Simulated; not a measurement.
Structure: CuBiSeO (P4/nmm) from a database of computed structures, at its r2SCAN+rVV10 minimum. It is tetragonal, P4/nmm (No. 129); conventional cell a = 3.903 Å, c = 8.946 Å, 17.04 Å³ an atom. Cu is surrounded by 4 Se at 2.49 Å; Bi is surrounded by 4 O at 2.32 Å and 4 Se at 3.22 Å; Se is surrounded by 4 Cu at 2.49 Å and 4 Bi at 3.22 Å; O is surrounded by 4 Bi at 2.32 Å.

```
Cu Bi Se O
1.0
     3.90323    0.00000    0.00000
     0.00000    3.90323    0.00000
     0.00000    0.00000    8.94636
Cu Bi Se O
2 2 2 2
Direct
  0.00000 0.00000 0.50000
  0.50000 0.50000 0.50000
  0.00000 0.50000 0.85984
  0.50000 0.00000 0.14016
  0.50000 0.00000 0.67358
  0.00000 0.50000 0.32642
  0.50000 0.50000 0.00000
  0.00000 0.00000 0.00000
```

4 runs of a PAW code on this cell differ in the functional (and in the settings that go with it). Levels are in eV from each run's valence top; v1 is the last filled band, c1 the first empty one.

Run A, mean stress +1.4 GPa (compression positive):
```tsv
point	v4	v3	v2	v1	c1	c2
Γ	-1.21	-0.88	-0.43	-0.43	0.62	1.27
X	-0.69	-0.69	-0.32	-0.32	2.24	2.24
M	-1.79	-1.79	-1.23	-1.23	0.91	0.91
Z	-1.21	-0.86	-0.11	-0.11	0.61	0.72
R	-0.63	-0.63	-0.33	-0.33	2.08	2.08
A	-1.79	-1.79	-1.05	-1.05	1.93	1.93
```

Run B, mean stress +4.3 GPa (compression positive):
```tsv
point	v4	v3	v2	v1	c1	c2
Γ	-1.21	-0.86	-0.42	-0.42	0.39	1.01
X	-0.67	-0.67	-0.27	-0.27	1.90	1.90
M	-1.80	-1.80	-1.24	-1.24	0.70	0.70
Z	-1.21	-0.85	-0.08	-0.08	0.32	0.51
R	-0.61	-0.61	-0.29	-0.29	1.75	1.75
A	-1.80	-1.80	-1.04	-1.04	1.70	1.70
```

Run C, mean stress +1.1 GPa (compression positive):
```tsv
point	v4	v3	v2	v1	c1	c2
Γ	-1.99	-1.01	-0.57	-0.57	1.78	2.45
X	-0.94	-0.94	-0.45	-0.45	3.50	3.50
M	-2.48	-2.48	-1.94	-1.94	2.09	2.09
Z	-2.03	-0.84	-0.21	-0.21	1.78	1.81
R	-0.88	-0.88	-0.47	-0.47	3.32	3.32
A	-2.71	-2.71	-1.71	-1.71	3.16	3.16
```

Run D, mean stress -3.9 GPa (compression positive):
```tsv
point	v4	v3	v2	v1	c1	c2
Γ	-1.27	-0.88	-0.44	-0.44	0.31	0.90
X	-0.69	-0.69	-0.27	-0.27	1.83	1.83
M	-1.86	-1.86	-1.29	-1.29	0.63	0.63
Z	-1.27	-0.84	-0.08	-0.08	0.17	0.44
R	-0.62	-0.62	-0.29	-0.29	1.67	1.67
A	-1.86	-1.86	-1.09	-1.09	1.63	1.63
```

Problem. Match the runs to LDA, PBE, r2SCAN, PBE0.

Solution. A is r2SCAN, B is PBE, C is PBE0, D is LDA. In order of the gap: LDA 0.17, PBE 0.32, r2SCAN 0.61, PBE0 1.78 eV.

Spin-unpolarised throughout; all numbers are computed.

Spin-orbit coupling is left out; in compounds of Pb, Bi, Tl or Hg it can lower a gap by up to about 1 eV, split its edges or invert the bands.

The stress of a hybrid is loosely converged in these runs.

The meshes of the hybrids are coarse, so their gaps aren't converged to the digits shown.

Cost: 6 timed runs behind this (inputs of 8 atoms) took 7.2 s to 1.8 min of wall time each (median 31 s), on 4 threads of Arm Neoverse V1. For example: LDA single point, 7.2 s; PBE band structure, 11 s; r2SCAN single point, 14 s; r2SCAN+rVV10 relaxation, 85 s; PBE0 single point, 1.8 min. Launch command: `dft run input.yaml --threads 4 --pin off --max-ram 7372MiB --backend cpu --events-out ev --progress --plain --runs-dir out`. The times give a sense of scale, and aren't a controlled comparison. The hosts were shared with other jobs. The program was a development build.
